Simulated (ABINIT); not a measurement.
# BaO in ABINIT: the effect of exchange share

The system is BaO.

```
Ba O
1.0
     0.00000    2.75000    2.75000
     2.75000    0.00000    2.75000
     2.75000    2.75000    0.00000
Ba O
1 1
Direct
  0.00000 0.00000 0.00000
  0.50000 0.50000 0.50000
```

Alike in all runs:

```yaml
Program: ABINIT 10.8.3 (patched build)
Task: single point
Functional: PBE0
Potentials_or_basis: SPMS NC PBE v1.0
Cutoff: 952 eV
k_mesh: 3 × 3 × 3
Occupations: fermi-dirac, width 0.05 eV
Spin: no spin polarisation
Share_of_exact_exchange: 0.5
Most_SCF_steps: 60
```

Problem. One run gave: gap on the mesh 3.06 eV. Which exchange share did it use?
A. 0.15
B. 0.25
C. 0.5
D. 0.05

Solution. D.

```csv
exchange share,gap on the mesh (eV)
0.25,4.71
0.05,3.06
0.15,3.88
0.5,6.83
```

Caveats: all runs use coarse meshes; exact exchange is summed on a coarse mesh, which widens gaps by tenths of an eV; spin-orbit coupling is left out, which moves the levels of the heavy elements; an odd mesh through Γ misses points on the zone boundary, where band edges often lie.

Timing: 4 timed runs behind this (PBE0 single point; inputs of 2 atoms) took 3 to 9.9 min of wall time each, on 4 MPI ranks of Arm Neoverse N1. Launch command: `mpirun --bind-to none -np 4 abinit run.abi > log 2>&1`. The hosts were shared with other jobs.
